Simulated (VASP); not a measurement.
# SmBi: single point with PBE

The system is SmBi.

```
Bi Sm
1.0
     0.00000    3.18100    3.18100
     3.18100    0.00000    3.18100
     3.18100    3.18100    0.00000
Bi Sm
1 1
Direct
  0.50000 0.50000 0.50000
  0.00000 0.00000 0.00000
```

```
Program                : VASP 6.6.1
Task                   : single point
Functional             : PBE
Potentials or basis    : VASP PAW PBE potentials, release 64 (Bi_d, Sm)
Cutoff                 : 520 eV
k mesh                 : 7 × 7 × 7
Occupations            : fermi-dirac, width 0.05 eV
Spin                   : collinear spin, ferromagnetic start
Starting moments       : [0.0, 6.5] μB
Further INCAR settings : ALGO = Normal; EDIFF = 1e-06; NBANDS = 26
```

```json
{
  "Pressure": "4.4 GPa",
  "Band gap on the k mesh": "none (metal or under the smearing width)",
  "Net moment": "5.43 μB per cell",
  "Site moments": "Bi -0.09; Sm +5.31 μB",
  "Valence electrons inside the program's atomic spheres": "Bi 13.05; Sm 13.57"
}
```

Levels at points of the mesh, in eV from the Fermi level:
Spin up:
| k point | band 14 | band 15 | band 16 | band 17 | band 18 | band 19 | band 20 | band 21 | band 22 | band 23 |
| --- | --- | --- | --- | --- | --- | --- | --- | --- | --- | --- |
| (0.00, 0.00, 0.00) | -0.43 | -0.43 | -0.43 | -0.01 | 1.94 | 1.94 | 1.94 | 1.95 | 1.95 | 1.95 |
Spin down:
```csv
k point,band 11,band 12,band 13,band 14,band 15,band 16
"(0.00, 0.00, 0.00)",1.06,1.06,1.06,2.41,2.41,2.41
```

It took 5.9 min on 1 thread of AMD EPYC 7R43 64-Core Processor (Zen 3), on a shared host, peak memory 0.26 GiB.

Caveat: the magnetic or orbital state may not be the lowest; spin-orbit coupling is left out, which moves the levels of the heavy elements; without U or exact exchange the f levels are misplaced, which can close gaps and shift moments and volumes. The state reached can hang on the start; a lower one may exist.
